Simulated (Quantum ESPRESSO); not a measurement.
Here is a Quantum ESPRESSO 7.5 calculation.

pw.in

```
&CONTROL
  calculation = 'scf'
  prefix = 'pwscf'
  outdir = './tmp'
  pseudo_dir = './pseudo'
  tprnfor = .true.
  tstress = .true.
  disk_io = 'low'
/
&SYSTEM
  ibrav = 0
  celldm(1) = 8
  nat = 3
  ntyp = 3
  ecutwfc = 68
  ecutrho = 544
  nbnd = 20
  occupations = 'smearing'
  smearing = 'fd'
  degauss = 0.00367493
/
&ELECTRONS
  conv_thr = 6d-10
  electron_maxstep = 120
  mixing_beta = 0.5
/
ATOMIC_SPECIES
Sn   118.7100 sn_pbesol_v1.4.uspp.F.UPF
Se    78.9710 se_pbesol_v1.uspp.F.UPF
S     32.0600 s_pbesol_v1.4.uspp.F.UPF
CELL_PARAMETERS alat
  0.8882191618720   0.0000000000000   0.0000000000000
 -0.4441095809360   0.7692203583000   0.0000000000000
  0.0000000000000   0.0000000000000   1.5032830398961
ATOMIC_POSITIONS crystal
Sn     0.3333333333    0.6666666667    0.0076460600
Se     0.0000000000    0.0000000000    0.7577104000
S      0.6666666667    0.3333333333    0.2346445400
K_POINTS automatic
8 8 4 0 0 0
```

The input bands.in:

```
&CONTROL
  calculation = 'bands'
  prefix = 'pwscf'
  outdir = './tmp'
  pseudo_dir = './pseudo'
  disk_io = 'low'
  verbosity = 'high'
/
&SYSTEM
  ibrav = 0
  celldm(1) = 8
  nat = 3
  ntyp = 3
  ecutwfc = 68
  ecutrho = 544
  nbnd = 20
  occupations = 'smearing'
  smearing = 'fd'
  degauss = 0.00367493
/
&ELECTRONS
  conv_thr = 1d-08
  electron_maxstep = 120
  mixing_beta = 0.5
  diago_full_acc = .true.
  startingwfc = 'random'
/
ATOMIC_SPECIES
Sn   118.7100 sn_pbesol_v1.4.uspp.F.UPF
Se    78.9710 se_pbesol_v1.uspp.F.UPF
S     32.0600 s_pbesol_v1.4.uspp.F.UPF
CELL_PARAMETERS alat
  0.8882191618720   0.0000000000000   0.0000000000000
 -0.4441095809360   0.7692203583000   0.0000000000000
  0.0000000000000   0.0000000000000   1.5032830398961
ATOMIC_POSITIONS crystal
Sn     0.3333333333    0.6666666667    0.0076460600
Se     0.0000000000    0.0000000000    0.7577104000
S      0.6666666667    0.3333333333    0.2346445400
K_POINTS crystal
60
 0.0000000000  0.0000000000  0.0000000000 1
 0.0625000000  0.0000000000  0.0000000000 1
 0.1250000000  0.0000000000  0.0000000000 1
 0.1875000000  0.0000000000  0.0000000000 1
 0.2500000000  0.0000000000  0.0000000000 1
 0.3125000000  0.0000000000  0.0000000000 1
 0.3750000000  0.0000000000  0.0000000000 1
 0.4375000000  0.0000000000  0.0000000000 1
 0.5000000000  0.0000000000  0.0000000000 1
 0.4583333333  0.0833333333  0.0000000000 1
 0.4166666667  0.1666666667  0.0000000000 1
 0.3750000000  0.2500000000  0.0000000000 1
 0.3333333333  0.3333333333  0.0000000000 1
 0.2962962963  0.2962962963  0.0000000000 1
 0.2592592593  0.2592592593  0.0000000000 1
 0.2222222222  0.2222222222  0.0000000000 1
 0.1851851852  0.1851851852  0.0000000000 1
 0.1481481481  0.1481481481  0.0000000000 1
 0.1111111111  0.1111111111  0.0000000000 1
 0.0740740741  0.0740740741  0.0000000000 1
 0.0370370370  0.0370370370  0.0000000000 1
 0.0000000000  0.0000000000  0.0000000000 1
 0.0000000000  0.0000000000  0.1250000000 1
 0.0000000000  0.0000000000  0.2500000000 1
 0.0000000000  0.0000000000  0.3750000000 1
 0.0000000000  0.0000000000  0.5000000000 1
 0.0625000000  0.0000000000  0.5000000000 1
 0.1250000000  0.0000000000  0.5000000000 1
 0.1875000000  0.0000000000  0.5000000000 1
 0.2500000000  0.0000000000  0.5000000000 1
 0.3125000000  0.0000000000  0.5000000000 1
 0.3750000000  0.0000000000  0.5000000000 1
 0.4375000000  0.0000000000  0.5000000000 1
 0.5000000000  0.0000000000  0.5000000000 1
 0.4666666667  0.0666666667  0.5000000000 1
 0.4333333333  0.1333333333  0.5000000000 1
 0.4000000000  0.2000000000  0.5000000000 1
 0.3666666667  0.2666666667  0.5000000000 1
 0.3333333333  0.3333333333  0.5000000000 1
 0.3030303030  0.3030303030  0.5000000000 1
 0.2727272727  0.2727272727  0.5000000000 1
 0.2424242424  0.2424242424  0.5000000000 1
 0.2121212121  0.2121212121  0.5000000000 1
 0.1818181818  0.1818181818  0.5000000000 1
 0.1515151515  0.1515151515  0.5000000000 1
 0.1212121212  0.1212121212  0.5000000000 1
 0.0909090909  0.0909090909  0.5000000000 1
 0.0606060606  0.0606060606  0.5000000000 1
 0.0303030303  0.0303030303  0.5000000000 1
 0.0000000000  0.0000000000  0.5000000000 1
 0.5000000000  0.0000000000  0.5000000000 1
 0.5000000000  0.0000000000  0.3750000000 1
 0.5000000000  0.0000000000  0.2500000000 1
 0.5000000000  0.0000000000  0.1250000000 1
 0.5000000000  0.0000000000  0.0000000000 1
 0.3333333333  0.3333333333  0.0000000000 1
 0.3333333333  0.3333333333  0.1250000000 1
 0.3333333333  0.3333333333  0.2500000000 1
 0.3333333333  0.3333333333  0.3750000000 1
 0.3333333333  0.3333333333  0.5000000000 1
```

Potentials or basis: GBRV 1.5 PBEsol.

The run is started by

```bash
$ OMP_NUM_THREADS=1 mpirun -n 2 pw.x -nk 2 -in pw.in > pw.out
$ OMP_NUM_THREADS=1 mpirun -n 2 pw.x -nk 2 -in bands.in > bands.out
```

Q: Estimate the largest force.

A: 0.054 eV/Å.

Q: What does it give for the band gap along the path?

A: 0.90 eV, indirect (least direct gap 1.31 eV).

Levels at the corners of the path, in eV from the valence-band top:
```tsv
point	band 11	band 12	band 13	band 14	band 15	band 16
Γ	-0.31	-0.05	-0.05	1.26	3.19	4.84
M	-2.55	-0.97	-0.32	1.15	4.00	5.66
K	-3.28	-1.34	-1.17	1.72	6.28	6.40
Γ	-0.31	-0.05	-0.05	1.26	3.19	4.84
A	-0.95	0.00	0.00	2.29	3.22	4.68
L	-2.03	-0.74	-0.52	0.92	4.31	5.09
H	-3.50	-0.62	-0.46	2.42	4.93	5.00
A	-0.95	0.00	0.00	2.29	3.22	4.68
L	-2.03	-0.74	-0.52	0.92	4.31	5.09
M	-2.55	-0.97	-0.32	1.15	4.00	5.66
K	-3.28	-1.34	-1.17	1.72	6.28	6.40
H	-3.50	-0.62	-0.46	2.42	4.93	5.00
```

Caveat: some levels on the path didn't converge; spin-orbit coupling is left out, which moves the levels of the heavy elements.

The PBEsol band structure behind this (3 atoms in its input) took 2.7 min (wall time) on 2 MPI ranks of Arm Neoverse V1. The host was shared with other jobs, which can slow a run.
